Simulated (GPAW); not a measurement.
A run of GPAW 26.7.0 is set up as follows.

The input run.py:

```python
from ase import Atoms
from ase.dft.bandgap import bandgap
from ase.io import write
from ase.units import GPa
from gpaw import GPAW, PW

atoms = Atoms(['Zr', 'Zr', 'Zr', 'Zr', 'O', 'O', 'O', 'O', 'O', 'O', 'O', 'O'],
              cell=[[5.26, 0.0, 0.0],
                    [0.0, 5.068, 0.0],
                    [0.0, 0.0, 5.077]],
              scaled_positions=[[0.53, 0.733, 0.25],
                                [0.47, 0.267, 0.75],
                                [0.03, 0.267, 0.25],
                                [0.97, 0.733, 0.75],
                                [0.729, 0.463, 0.5],
                                [0.271, 0.537, 0.0],
                                [0.229, 0.537, 0.5],
                                [0.771, 0.463, 0.0],
                                [0.861, 0.932, 0.394],
                                [0.139, 0.068, 0.894],
                                [0.361, 0.068, 0.394],
                                [0.639, 0.932, 0.894]],
              pbc=True)

calc = GPAW(mode=PW(800),
            xc='PBE',
            kpts={'size': (4, 4, 4), 'gamma': True},
            occupations={'name': 'fermi-dirac', 'width': 0.05},
            nbands=82,
            convergence={'density': 1e-05, 'energy': 1e-05},
            maxiter=150,
            txt='gpaw.txt')
atoms.calc = calc
energy = atoms.get_potential_energy()
forces = atoms.get_forces()
stress = atoms.get_stress()
calc.write('gs.gpw')
write('result.traj', atoms)
print(f'Energy: {energy:.6f} eV')
print('Forces (eV/A):')
print(forces.round(4))
print('Stress (GPa):', (stress / GPa).round(3))
print('Fermi level:', round(calc.get_fermi_level(), 4), 'eV')
print(f'Gap: {bandgap(calc)[0]:.4f} eV, direct: {bandgap(calc, direct=True)[0]:.4f} eV')
```

Potentials or basis: GPAW PAW data sets (gpaw-data 1.2.1), pw.

Launch:

```bash
$ OMP_NUM_THREADS=1 python run.py
```

What does it give for the band gap on the k mesh?

3.87 eV, indirect (least direct gap 4.00 eV).

Estimate the largest force.

0.238 eV/Å.

Estimate the pressure.

4.2 GPa.

Stress tensor (GPa, compression positive):
```
4.71 0.00 0.00
0.00 3.33 0.00
0.00 0.00 4.51
```

A k mesh can miss the band edges. Expect the measured gap to be larger: semilocal functionals such as PBE lack the derivative discontinuity.

Timing: the PBE single point behind this (12 atoms in its input) took 8.6 min on one thread of Arm Neoverse V2. The host was shared with other jobs, which can slow a run.
